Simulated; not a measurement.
# Monolayer SnO: simulated STM

Aim: relax monolayer SnO, then simulate its STM images at several biases.

Computed with an electronic-structure code (DFT PBE+D3(BJ), scalar-relativistic, plane waves, PAW, unless a step's input says otherwise).

## 1. The structure to begin with

Symmetry: Cm, No. 8, monoclinic system. Conventional cell: a = 5.720 Å, b = 5.000 Å, c = 19.736 Å, α = 90.00°, β = 90.00°, γ = 90.00°. Around Sn (site symmetry m) lie 2 O at 2.15 Å. Around O (site symmetry 1) lie 1 O at 1.80 Å and 2 Sn at 1.99 to 2.15 Å. Sn (site symmetry m) has 2 O at 1.99 Å as nearest neighbours.

As a file:

```cif
data_structure
_symmetry_space_group_name_H-M 'Cm'
_symmetry_Int_Tables_number 8
_cell_length_a 5.7200
_cell_length_b 5.0000
_cell_length_c 19.7355
_cell_angle_alpha 90.000
_cell_angle_beta 90.000
_cell_angle_gamma 90.000
_cell_volume 564.44
loop_
_atom_site_label
_atom_site_type_symbol
_atom_site_symmetry_multiplicity
_atom_site_Wyckoff_symbol
_atom_site_fract_x
_atom_site_fract_y
_atom_site_fract_z
_atom_site_occupancy
Sn1 Sn 2 a 0.00000 0.00000 0.43070 1
O1 O 4 b 0.25000 0.18000 0.49831 1
Sn2 Sn 2 a 0.44100 0.00000 0.56930 1
```

Free-standing sheet.

## 2. Relaxing the sheet and its cell in the plane

Input file input.yaml:

```yaml
crystal:
  lattice:
    - [3.79863133, 0.0, 0.0]
    - [0.50797243, 3.76451378, 0.0]
    - [0.0, 0.0, 19.7355202053]
  atoms:
    - { symbol: Sn, position: [0.0, 0.0, 0.430695513] }
    - { symbol: O, position: [0.07, 0.43, 0.4983096505] }
    - { symbol: O, position: [0.43, 0.07, 0.4983096505] }
    - { symbol: Sn, position: [0.441, 0.441, 0.569304487] }
basis:
  ecutwfc: 420.0
  fft_grid_basis: typed
kpoints:
  mp_grid: { grid: [9, 9, 1] }
hamiltonian:
  xc: pbe
  dispersion: d3bj
scf:
  occupations: { method: gaussian, width: 0.05 }
output:
  forces: true
  eigenvalues: true
  stress: true
efield:
  axis: 3
  dipole_correction: true
  ramp_width: 0.04
relax:
  adjacent_minimum: "off"
  f_tol: 0.02
  max_steps: 60
  cell: { fix: [c, alpha, beta], stress_tol: 0.05 }
```

Started as:

```sh
$ dft run input.yaml --threads 1 --pin off --max-ram 2211MiB --backend cpu --events-out ev --progress --plain --runs-dir out
```

What it wrote:

```text
Warning: RAYON_NUM_THREADS=1 ignored (pool sized by the plan → 1); use --threads N
Engine: dft, x86_64-unknown-linux-gnu
Pseudopotentials: kind: paw
Pseudopotential: Sn, paw, valence charge 14, recommended cutoff 420 eV (normal), Sn.paw
Pseudopotential: O, paw, valence charge 6, recommended cutoff 420 eV (normal), O.paw
Functional definition: PBE
  parameter kappa = 0.804
  parameter beta = 0.06672455060314922
  exchange = pbe_x(kappa = kappa, mu = beta*pi^2/3)
  correlation = pbe_c(beta = beta)
Crystal: 4 atoms, lattice volume = 282.218 Å³
Basis set: ecut = 420 eV, 5565 PW (Γ), exchange–correlation on 54×54×270 points (8 copies of the dense FFT grid, shifted against one another)
Bands: 24, of which v1, the nominal top of the filled ones, is band 20 counted from 1 (19 counted from 0)
Symmetry: 2 space group operations
Space group: Cm (ITA 8), of the structure as read, at distance tolerance 6.6e-5 Å
k-points: 25 of 81 (time reversal used)
Non-local potential: Sn, projectors of the file, l = 0: 2, l = 1: 2, l = 2: 2, l = 3: 2
Non-local potential: O, projectors of the file, l = 0: 2, l = 1: 2, l = 2: 1
PAW form: soft (Blöchl's): semilocal exchange-correlation on the pseudo side does not see the compensation charge
PAW one-centre angular grid: Sn, 590 points (default); XC on 64 Gauss nodes
PAW one-centre angular grid: O, 110 points (default); XC on 64 Gauss nodes
Initial density: superposition of atomic densities (neutral atoms: chi_scale 0, normalization atom), corrected by the library's trained network
Initial wavefunctions: pseudopotential atomic-orbital guess
Functional: x = pbe(κ = 0.804, μ = 0.2195149727645171), c = pbe(β = 0.06672455060314922)
SCF iter   1: F=—  HF=-13180.005667 eV  |F-HF|=—  |Δ(HF+E_count)|=         —  Δρ=7.32e-3  dr2=1.20e-1  ethr=1.77e-3  p=-0.010 e·Å  D=-6.35e-3 V/Å  ΔV_dip=0.13 eV  dr2_dipole=9.00e-4  V_vac-E_F(+/−)=3.10/2.98 eV  ⟨swp⟩=6.7  Hψ=2935  notcnv=0
efield: sawtooth ramp at fractional position 0.9800 (placed from the atoms, in the widest stretch of the axis that holds none; the zero of the levels goes with the place), width 0.0400; the density the first Hamiltonian is built on has a dipole p = -0.010 e·Å; the dipole correction subtracts the counter field D = -6.35e-3 V/Å, which shifts the + side's vacuum level by +0.13 eV against the − side's; the planar-averaged density in the ramp window peaks in size at 1.5e-5 e/Å³
preconditioner: auto → Resta (q_TF=auto, 1.970 Å⁻¹)  ε∞=1.7  [insulator: Δε(μ)=0.356 eV  Ē_g=16.793 eV  σ=0.050 eV  W_gap=1.00  n_scr=40 (ndim 8)  ℏωp=14.0 eV  f_vac=0.666  D(μ)=0.00/eV (n_scr^D=0)  ε∞_Penn≈1.7  vacuum switching on, ρ_ref=2.0e-2 e/Å³]
SCF iter   2: F=—  HF=-13180.026868 eV  |F-HF|=—  |Δ(HF+E_count)|=   2.12e-2  Δρ=1.02e-2  dr2=4.28e-1  ethr=3.00e-4  p=0.007 e·Å  D=4.23e-3 V/Å  ΔV_dip=-0.08 eV  dr2_dipole=4.17e-3  V_vac-E_F(+/−)=2.63/2.71 eV  ⟨swp⟩=3.0  Hψ=1212  notcnv=0  recentre
preconditioner: auto → LDOS  [metal: Δε(μ)=0.042 eV  Ē_g=16.739 eV  σ=0.050 eV  W_gap=0.45  n_scr=40 (ndim 8)  ℏωp=14.0 eV  f_vac=0.666  D(μ)=3.27/eV (n_scr^D=8)  β→1.0]
SCF iter   3: F=—  HF=-13179.995160 eV  |F-HF|=—  |Δ(HF+E_count)|=   3.17e-2  Δρ=4.53e-3  dr2=4.95e-2  ethr=3.00e-4  p=-0.006 e·Å  D=-3.98e-3 V/Å  ΔV_dip=0.08 eV  dr2_dipole=2.62e-4  V_vac-E_F(+/−)=3.03/2.95 eV  ⟨swp⟩=3.0  Hψ=968  notcnv=0
SCF iter   4: F=—  HF=-13179.989058 eV  |F-HF|=—  |Δ(HF+E_count)|=   6.10e-3  Δρ=4.01e-4  dr2=4.31e-4  ethr=1.24e-4  p=-0.001 e·Å  D=-9.30e-4 V/Å  ΔV_dip=0.02 eV  dr2_dipole=6.26e-7  V_vac-E_F(+/−)=2.91/2.89 eV  ⟨swp⟩=2.2  Hψ=837  notcnv=0
SCF iter   5: F=—  HF=-13179.989197 eV  |F-HF|=—  |Δ(HF+E_count)|=   1.39e-4  Δρ=1.96e-4  dr2=1.41e-4  ethr=1.08e-6  p=-0.001 e·Å  D=-8.33e-4 V/Å  ΔV_dip=0.02 eV  dr2_dipole=4.54e-6  V_vac-E_F(+/−)=2.92/2.90 eV  ⟨swp⟩=2.1  Hψ=1166  notcnv=0
SCF iter   6: F=—  HF=-13179.989219 eV  |F-HF|=—  |Δ(HF+E_count)|=   2.24e-5  Δρ=3.83e-5  dr2=4.63e-6  ethr=3.52e-7  p=-0.002 e·Å  D=-1.20e-3 V/Å  ΔV_dip=0.02 eV  dr2_dipole=1.10e-7  V_vac-E_F(+/−)=2.93/2.91 eV  ⟨swp⟩=2.2  Hψ=833  notcnv=0
SCF iter   7: F=—  HF=-13179.989116 eV  |F-HF|=—  |Δ(HF+E_count)|=   1.03e-4  Δρ=1.44e-5  dr2=9.89e-7  ethr=1.16e-8  p=-0.002 e·Å  D=-1.26e-3 V/Å  ΔV_dip=0.02 eV  dr2_dipole=2.94e-9  V_vac-E_F(+/−)=2.93/2.91 eV  ⟨swp⟩=2.0  Hψ=1101  notcnv=0
SCF iter   8: F=—  HF=-13179.989116 eV  |F-HF|=—  |Δ(HF+E_count)|=   5.48e-7  Δρ=5.35e-6  dr2=1.43e-7  ethr=2.47e-9  p=-0.002 e·Å  D=-1.27e-3 V/Å  ΔV_dip=0.02 eV  dr2_dipole=1.27e-9  V_vac-E_F(+/−)=2.93/2.91 eV  ⟨swp⟩=2.0  Hψ=796  notcnv=0
SCF iter   9: F=-13179.989116 eV  HF=-13179.989116 eV  |F-HF|=1.38e-9  |Δ(HF+E_count)|=   4.94e-8  Δρ=1.11e-6  dr2=4.74e-9  ethr=2.50e-10  p=-0.002 e·Å  D=-1.26e-3 V/Å  ΔV_dip=0.02 eV  dr2_dipole=2.51e-12  V_vac-E_F(+/−)=2.93/2.91 eV  ⟨swp⟩=7.1  Hψ=2688  notcnv=0
SCF 1 converged in 9 iterations: F = -13179.989116 eV  dr2 = 4.74e-9
relax step   1: F+E_penalty+E_count = -13179.98911627 eV  Δ(F+E_penalty+E_count) = +0.000e0 eV  max|allowed force component| = 7.349e0 eV/Å  Δτ_max = 0.0000 Å  P = +2.752 GPa  Ω = 282.218 Å³  fix = [c, alpha, beta]  reactions: c -0.512 GPa; alpha -1.520, beta -1.520 GPa/rad  (9 SCF iters, dr2 threshold 1.00e-7 eV, accepted)
[... from here on, the SCF cycles and remarks between the steps are left out ...]
relax step   2: F+E_penalty+E_count = -13182.90575629 eV  Δ(F+E_penalty+E_count) = -2.917e0 eV  max|allowed force component| = 2.756e0 eV/Å  Δτ_max = 0.1910 Å  P = +0.939 GPa  Ω = 283.657 Å³  energy of the carried Pulay correction = -9.026e-4 eV  fix = [c, alpha, beta]  reactions: c -0.077 GPa; alpha -0.697, beta -0.697 GPa/rad  (8 SCF iters, dr2 threshold 4.00e-7 eV, accepted)
relax step   3: F+E_penalty+E_count = -13183.60995553 eV  Δ(F+E_penalty+E_count) = -7.042e-1 eV  max|allowed force component| = 1.711e0 eV/Å  Δτ_max = 0.1981 Å  P = +1.499 GPa  Ω = 278.943 Å³  energy of the carried Pulay correction = +2.072e-3 eV  fix = [c, alpha, beta]  reactions: c +1.397 GPa; alpha -0.061, beta -0.061 GPa/rad  (8 SCF iters, dr2 threshold 4.00e-7 eV, accepted)
relax step   4: F+E_penalty+E_count = -13183.78495154 eV  Δ(F+E_penalty+E_count) = -1.750e-1 eV  max|allowed force component| = 6.106e-2 eV/Å  Δτ_max = 0.0604 Å  P = -0.207 GPa  Ω = 291.031 Å³  energy of the carried Pulay correction = -5.458e-3 eV  fix = [c, alpha, beta]  reactions: c -0.012 GPa; alpha +0.011, beta +0.011 GPa/rad  (8 SCF iters, dr2 threshold 4.00e-7 eV, accepted)
relax step   5: F+E_penalty+E_count = -13183.79443601 eV  Δ(F+E_penalty+E_count) = -9.484e-3 eV  max|allowed force component| = 1.008e-2 eV/Å  Δτ_max = 0.0139 Å  P = -0.003 GPa  Ω = 286.420 Å³  energy of the carried Pulay correction = -2.624e-3 eV  fix = [c, alpha, beta]  reactions: c -0.035 GPa; alpha +0.000, beta +0.000 GPa/rad  (6 SCF iters, dr2 threshold 4.00e-7 eV, accepted)
relax step   6: F+E_penalty+E_count = -13183.81070809 eV  Δ(F+E_penalty+E_count) = -1.627e-2 eV  max|allowed force component| = 1.080e-2 eV/Å  Δτ_max = 0.0000 Å  P = +0.079 GPa  Ω = 286.420 Å³  fix = [c, alpha, beta]  reactions: c +0.006 GPa; alpha +0.000, beta +0.000 GPa/rad  stress off target by 2.46e-1 GPa on what of the cell is left free  SCF on the basis re-selected at this cell (its energy is not comparable with the rows above)  (8 SCF iters)
relax step   7: F+E_penalty+E_count = -13183.81104631 eV  Δ(F+E_penalty+E_count) = -3.382e-4 eV  max|allowed force component| = 2.877e-3 eV/Å  Δτ_max = 0.0026 Å  P = +0.010 GPa  Ω = 287.762 Å³  energy of the carried Pulay correction = -9.819e-4 eV  fix = [c, alpha, beta]  reactions: c -0.003 GPa; alpha +0.000, beta +0.000 GPa/rad  (5 SCF iters, dr2 threshold 1.51e-7 eV, accepted)
relax step   8: F+E_penalty+E_count = -13183.81211925 eV  Δ(F+E_penalty+E_count) = -1.073e-3 eV  max|allowed force component| = 2.922e-3 eV/Å  Δτ_max = 0.0000 Å  P = +0.011 GPa  Ω = 287.762 Å³  fix = [c, alpha, beta]  reactions: c -0.005 GPa; alpha +0.000, beta +0.000 GPa/rad  stress off target by 2.95e-2 GPa on what of the cell is left free  SCF on the basis re-selected at this cell (its energy is not comparable with the rows above)  (8 SCF iters)
basis re-selected at this cell: Δ(F+E_penalty+E_count) = -1.073e-3 eV, ΔP = +0.000 GPa vs the last step (what re-selecting the basis moved, of the pressure what is left beyond the Pulay correction that the steps carried, after the strain that the cell walked since its last selection, with what the two solves' SCF thresholds leave and, on support functions, any second-order correction that the steps lacked; it is no measure of the basis error at this ecutwfc). This SCF's stress stands 2.95e-2 GPa from its target on what of the cell is left free (relax.cell.stress_tol is 5.00e-2 GPa) and its largest allowed force component is 2.92e-3 eV/Å (relax.f_tol is 2.00e-2 eV/Å): within both
SCF converged after 8 iterations
Free energy (F): -13183.812119 eV
Harris-Foulkes:  -13183.812119 eV  (|F-HF|=9.90e-10)
Internal energy: -13183.812119 eV  (E = F + TS)
E sigma→0 (E₀):  -13183.812119 eV
Fermi energy:    -0.401032 eV
Dipole field:    D = -0.000038 V/Å  (p = -0.000061 e·Å, saw-weighted, corrected)
Work function:   Φ+ = 3.8653 eV   Φ− = 3.8644 eV
Levels:          The Fermi level and band energies are counted from a zero that moves with the ramp; work functions are not
--- Per-component energies (eV) ---
  E_band       = -603.072004
  E_kinetic    = 722.318964
  E_local      = -23914.043293  (includes V_loc(G=0)·N_el)
  E_nonlocal   = 31.726712
  E_hartree    = 11858.139336
  E_xc         = -912.404163
  E_vxc        = -379.593302  (∫ρ·V_xc dr)
  E_paw        = -8587.557069  (= ΣΔE_a)
  E_vpaw       = -779.764430  (= ΣTr[D̂ρ^β])
  E_aug_tail   = 0.004811  (compensation charges beyond the density's cutoff)
  E_efield     = 0.000000  (sawtooth field / dipole correction)
  E_vefield    = -0.000026  (∫n·V_field dr)
  E_ewald      = 7618.552356
  E_disp       = -0.549772  (pairwise vdW)
  E_smearing   = -0.000000  (= −TS)
  E_closure    = -0.000000  (closes the sum)
  Σ components = -13183.812119   (vs F -13183.812119, Δ=0.00e0)
--- Forces (eV/Å), atoms counted from 1 ---
  atom   1  Sn     0.00016550     0.00014467     0.00292160
  atom   2  O     -0.00010448    -0.00020066    -0.00096054
  atom   3  O     -0.00021283    -0.00007671    -0.00096054
  atom   4  Sn     0.00015182     0.00013271    -0.00100051
  max |Σ_I F_I| component: 1.88e-8 eV/Å
--- Stress (GPa, compression-positive) ---
        0.017119      -0.010851      -0.000009
       -0.010851       0.020048      -0.000008
       -0.000009      -0.000008      -0.004796
  P = ⅓ Tr σ = 0.0108 GPa (0.108 kbar)
--- Band table (eV; the first three rows and the last of 25) ---
  k-point 0: bands = ["-22.5159", "-22.1575", "-22.1126", "-22.1123", "-22.1036", "-22.0713", "-22.0654", "-22.0362", "-22.0309", "-22.0309", "-20.5840", "-18.0817", "-8.8331", "-6.5776", "-6.5765", "-5.6482", "-3.9984", "-3.5896", "-3.5820", "-1.9912", "1.1895", "1.2809", "3.3149", "3.3703"]
  k-point 1: bands = ["-22.5102", "-22.1553", "-22.1142", "-22.1122", "-22.1062", "-22.0790", "-22.0696", "-22.0614", "-22.0312", "-22.0231", "-20.4836", "-18.1393", "-8.8029", "-6.5782", "-6.5001", "-5.8031", "-4.1497", "-3.6944", "-3.5575", "-1.9743", "1.4759", "1.5278", "3.1229", "3.4948"]
  k-point 2: bands = ["-22.4940", "-22.1955", "-22.1184", "-22.1164", "-22.1126", "-22.1107", "-22.0647", "-22.0505", "-22.0326", "-22.0200", "-20.2151", "-18.3132", "-8.7064", "-6.5157", "-6.2921", "-6.2747", "-4.4164", "-3.9982", "-3.4760", "-1.9504", "2.0579", "2.1677", "2.2733", "3.5605"]
  k-point 24: bands = ["-22.4507", "-22.4418", "-22.1238", "-22.1232", "-22.0893", "-22.0886", "-22.0261", "-22.0242", "-22.0094", "-22.0084", "-18.9949", "-18.9173", "-9.3579", "-9.2734", "-5.8804", "-5.7418", "-3.0987", "-2.9598", "-2.6726", "-2.5357", "1.1432", "1.3087", "3.2182", "3.3128"]
--- Relaxed structure (6 steps of the walk, 6 accepted, 2 SCFs on fresh bases) ---
  F+E_penalty+E_count = -13183.81211925 eV   max|allowed force component| = 2.922e-3 eV/Å   (the final SCF, on the basis selected at the relaxed cell)
  cell:  # Å, volume = 287.7617 Å³
    - [3.8099855913616727, -0.2547822138586155, 5.517933783952644e-82]
    - [0.25699690220175764, 3.809836843637921, -1.0953676800849526e-81]
    - [2.8668034406168246e-81, -6.129319599926221e-81, 19.7355202053]
  atoms:
    - { symbol: Sn, position: [-0.01475578045644696, -0.014755780456446954, 0.43921993074829885] }
    - { symbol: O, position: [-0.014745426530992308, 0.4852572980241171, 0.49915662013668427] }
    - { symbol: O, position: [0.48525729802411727, -0.01474542653099229, 0.49915662013668427] }
    - { symbol: Sn, position: [0.4852439089633221, 0.48524390896332215, 0.5590861299783331] }
```

Run time: 2.5 min. Hardware: 1 thread of Intel Xeon Platinum 8259CL at 2.50GHz (Skylake/Cascade Lake), shared host; peak memory 0.57 GiB.

Relaxation path:

```csv
step,energy from step 1 (eV/cell),largest force component (eV/Å)
1,0.0000,7.3490
2,-2.9166,2.7563
3,-3.6208,1.7113
4,-3.7958,0.0611
5,-3.8053,0.0101
6,-3.8216,0.0108
7,-3.8219,0.0029
8,-3.8230,0.0029
```

Step 1 is the start. Steps 6, 8 each repeat the geometry before them on a plane-wave basis chosen anew, so the energy can jump there without any move.

|  | before | after | change |
| --- | --- | --- | --- |
| a (Å) | 3.799 | 3.818 | +0.5 % |
| b (Å) | 3.799 | 3.818 | +0.5 % |
| γ (°) | 82.32 | 89.97 | +9.3 % |
| thickness between outer atoms (Å) | 2.736 | 2.366 | -13.5 % |

The cell repeats along c, and a dipole correction in the vacuum removes the field between the copies.

This gives gap on the mesh 3.09 eV.

## 3. The cell for the images

Clean surface before relaxation. Its planes from the bottom up:

```
plane  atoms per cell  height over the lowest (Å)
    1              Sn                        0.00
    2              O2                        1.18
    3              Sn                        2.37
```

(Part 1 of 2 ends here.)
